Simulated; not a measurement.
**CaF2: energy along a strain**

CaF2, Pmc2_1, a = 3.391 Å, b = 4.045 Å, c = 5.775 Å. This isn't the usual stable structure of the compound. The program: LDA, PAW, 420 eV, Γ-centred 8×6×4 mesh on 6 atoms, Gaussian smearing 0.05 eV; no spin polarisation. Cell vectors (Å): 3.391 0.000 0.000; 0.000 4.045 0.000; 0.000 0.000 5.775. The cell is strained by x per cent times the pattern (0 0 0 1 0 0) in the order xx yy zz yz xz xy (engineering shears), with fractional coordinates held. y is the free energy over the start, V0 = 13.204 Å³/atom. Symmetry makes y even in x. Points with a strain past 8.5 % were computed too (2) and aren't used here.

```
x (%) y (meV/atom)
-5.00          5.91
 0.00          0.00
 1.25          0.36
 2.50          1.47
 3.75          3.32
 6.25             ?
 7.50         13.31
```

Fit y = c2 x² + c4 x⁴ to the other rows, get the stiffness along the pattern, and predict the missing energy.

Least squares on the rows shown. y = 0.2360 x² + 1.191×10⁻⁵ x⁴. The clamped-ion stiffness p·C·p = 2 × 2.360 eV × 160.2 / 13.204 Å³ = 57 GPa, which is C44 in these axes. At x = 6.25 the fit asked for gives 9.24 meV/atom. The run gave 9.21 meV/atom, so the fit is 0.03 meV/atom too high, a small miss on the scale of the series.

Cost: 9 runs of about 3.6 core-minutes in all, on Intel Xeon Processor @ 2.50GHz (Skylake/Cascade Lake) (shared hosts).